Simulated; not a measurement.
Two states of FeBiO3

```yaml
crystal:
  lattice:
    - [4.04234, 4.01421, 0.00000]
    - [0.05605, 4.04204, 4.01412]
    - [4.04234, 0.02783, 4.01412]
  atoms:
    - { symbol: Fe, position: [0.25000, 0.25000, 0.25000] }
    - { symbol: Fe, position: [0.75000, 0.75000, 0.75000] }
    - { symbol: O, position: [0.00000, 0.50000, 0.00000] }
    - { symbol: O, position: [0.50000, 0.00000, 0.50000] }
    - { symbol: O, position: [0.00000, 0.00000, 0.50000] }
    - { symbol: O, position: [0.50000, 0.50000, 0.00000] }
    - { symbol: O, position: [0.00000, 0.50000, 0.50000] }
    - { symbol: O, position: [0.50000, 0.00000, 0.00000] }
    - { symbol: Bi, position: [0.00000, 0.00000, 0.00000] }
    - { symbol: Bi, position: [0.50000, 0.50000, 0.50000] }
```

The numbers come from plane-wave PAW DFT: PBE, with U_eff = 1.61 eV on Fe d (all-electron-ortho-atomic projectors), 420 eV, 4×4×4 Γ-centred k points, fermi-dirac occupations (width 0.1 eV). Nothing was relaxed.

State A: Fe1 up, Fe2 up (collinear spin). State B: Fe1 down, Fe2 up (collinear spin).

Which state is lower, and how do they differ?

State B is lower by 55.1 meV an atom at zero smearing; in free energy at this smearing B lies -50.0 meV an atom from A.

```json
{"state": "A", "free energy (meV/atom)": "50.0", "largest moment in a small sphere (μB)": "3.50", "net moment (μB/cell)": "8.42", "gap on mesh (eV)": "metal", "pressure (GPa)": "-10.5", "largest force (eV/Å)": "0.00"}
{"state": "B", "free energy (meV/atom)": "0.0", "largest moment in a small sphere (μB)": "3.71", "net moment (μB/cell)": "0.00", "gap on mesh (eV)": "0.15", "pressure (GPa)": "-8.8", "largest force (eV/Å)": "0.00"}
```

Origin: a database entry at a rescaled volume. Caveats: another magnetic order, which this cell may not hold, can open a gap; the k mesh is coarse if the cell is a metal; the gap is not wide against the smearing; atoms or cell far from equilibrium.

Run times: of two timed runs behind this (inputs of 10 atoms), the shorter took 47 s of wall time and the longer 81 s, on 2 threads (processor not recorded). Launch command: `dft run input.yaml --threads 2 --pin off --max-ram 5120MiB --backend cpu --events-out ev --progress --plain --runs-dir out`. The program was a development build.
